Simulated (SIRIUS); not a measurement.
**TlCl under changes of volume**

One of the cells (28.179 Å³/atom); the others are scaled copies at fixed shape and fractional positions:

```
CELL_PARAMETERS angstrom
3.83400 0.00000 0.00000
0.00000 3.83400 0.00000
0.00000 0.00000 3.83400
ATOMIC_POSITIONS crystal
Tl 0.00000 0.00000 0.00000
Cl 0.50000 0.50000 0.50000
```

```yaml
Program: SIRIUS 7.12.0
Functional: LDA
Potentials_or_basis: all-electron FP-LAPW
Cutoff: 158 eV
Basis: apw+lo standard
k_mesh: 7 × 7 × 7
Occupations: fermi-dirac, width 0.05 eV
Spin: no spin polarisation
```

```tsv
volume (Å³/atom)	energy over the lowest point (meV/atom)	gap on the mesh (eV)
26.488	0.00	2.29
27.052	6.74	2.31
27.615	15.60	2.33
28.179	26.02	2.36
28.743	?	?
29.306	50.94	2.40
29.870	65.23	2.42
```

Q: What does the run at 28.743 Å³/atom give?

A: Energy over the lowest point 38.09 meV/atom; gap on the mesh 2.38 eV.

Worked out: A Birch-Murnaghan fit of order 3 (a polynomial in V^(-2/3)) to the other rows has no minimum within the range. It gives 37.87 meV/atom at 28.743 Å³/atom, against the run's 38.09. A straight line through the other rows of the gap, of slope 1.1 eV per unit of ln V (its deformation potential), gives 2.38 eV, against the run's 2.38.

Energies are extrapolated to zero smearing.

Caveats: spin-orbit coupling is left out, which as a rule narrows the gap of such compounds by several tenths of an eV; an odd mesh through Γ misses points on the zone boundary, where band edges often lie.

Timing: 7 timed runs behind this (LDA equation of state; inputs of 2 atoms) took 61 to 68 s of wall time each (median 66 s), on one thread of Intel Xeon Platinum 8488C (Sapphire Rapids). The hosts were shared, so the times are rough.
